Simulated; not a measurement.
## What moves the pressure of ZrOs?

```xyz
2
Lattice="3.2765 0.0000 0.0000 0.0000 3.2765 0.0000 0.0000 0.0000 3.2765" Properties=species:S:1:pos:R:3 pbc="T T T"
Zr    1.6382    1.6382    1.6382
Os    0.0000    0.0000    0.0000
```

Atoms are numbered in the order listed.

The cell is the one relaxed in the Materials Project (mp-11541), not relaxed further here; entries there can be hypothetical.

Computed with an electronic-structure code, DFT, PBE, all-electron LAPW, scalar-relativistic.

Numerical set-up: a Γ-centred 11×11×11 k mesh, Fermi–Dirac smearing of 0.05 eV, basis error target 0.25 meV/atom, no spin polarisation.

Spin–orbit coupling is off unless a change turns it on.

In this reference run the pressure is 1.1 GPa (positive in compression). Each change below is made alone, on the same k mesh, with fractional coordinates held unless an atom is moved; x, y and z are the Cartesian axes.

Task: Order the changes by the shift of the pressure, most negative first.
A. functional r2scan
B. volume scaled by 0.975
C. volume scaled by 1.025
D. no relativity
E. functional pbesol
F. z strained by -3 % at fixed volume

Result: E (-6.9 GPa), C (-5.0 GPa), A (-1.8 GPa), F (+0.1 GPa), B (+5.7 GPa), D (+9.1 GPa).

Cost: 7 timed runs behind this (inputs of 2 atoms) took 16 to 71 s of wall time each (median 31 s), on one thread of Intel Xeon Platinum 8259CL (Skylake/Cascade Lake), where recorded. Some hosts were shared with other jobs. The program was a development build.
